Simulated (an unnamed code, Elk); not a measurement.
**CsH: Kohn–Sham core eigenvalues**

```yaml
crystal:
  lattice:
    - [3.81841, 0.00000, 0.00000]
    - [0.00000, 3.81841, 0.00000]
    - [0.00000, 0.00000, 3.81841]
  atoms:
    - { symbol: Cs, position: [0.00000, 0.00000, 0.00000] }
    - { symbol: H, position: [0.50000, 0.50000, 0.50000] }
```

Atoms are numbered in the order listed.

Conventional cell: a = 3.818 Å, b = 3.818 Å, c = 3.818 Å, α = 90.00°, β = 90.00°, γ = 90.00°. Cs (atom 1) is surrounded by 8 H at 3.31 Å. H (atom 2) is surrounded by 8 Cs at 3.31 Å.

The cell is the one relaxed in the Materials Project (mp-632319), not relaxed further here; entries there can be hypothetical.

All numbers below come from DFT, PBE, all-electron APW+lo, Dirac cores, scalar-relativistic bands (Elk 11.2.3 with local patches).

Settings: a Γ-centred 6×6×6 k mesh, Fermi–Dirac smearing of 0.0272 eV, R·Kmax = 8 on the mean sphere radius, lmax = 10, no spin polarisation; Elk's stock basis has no local orbital for empty d or f shells, so empty levels can lie too high; the unnamed code's LAPW agrees with Elk's plain run of this crystal within 0.15 eV in the gap (where the two part, Elk's levels and gaps are left out).

Levels are Kohn–Sham eigenvalues in eV below the valence-band top. Cores are solved by the Dirac equation on point nuclei, without Breit or QED terms; the bands are scalar-relativistic. These are initial-state values: measured binding energies are usually larger (except deep s levels of the heaviest atoms), while splittings and shifts carry over better.

Cs1 (sphere radius 2.80 bohr, 53.04 e inside): 1s 35767.2, 2s 5604.2, 2p1/2 5271.8, 2p3/2 4919.5, 3s 1161.08, 3p1/2 1022.26, 3p3/2 954.74, 3d3/2 710.95, 3d5/2 696.62, 4s 214.90, 4p1/2 165.09, 4p3/2 151.32

Problem. What are the spin–orbit splittings of the core shells of Cs1?

Solution. 2p 352.3 eV, 3p 67.5 eV, 3d 14.3 eV, 4p 13.8 eV.

Wall time of the runs with 2 atoms in the input: unnamed code, 5.7 s on one thread of Arm Neoverse V1. The hosts were shared, and the unnamed code was a development build.
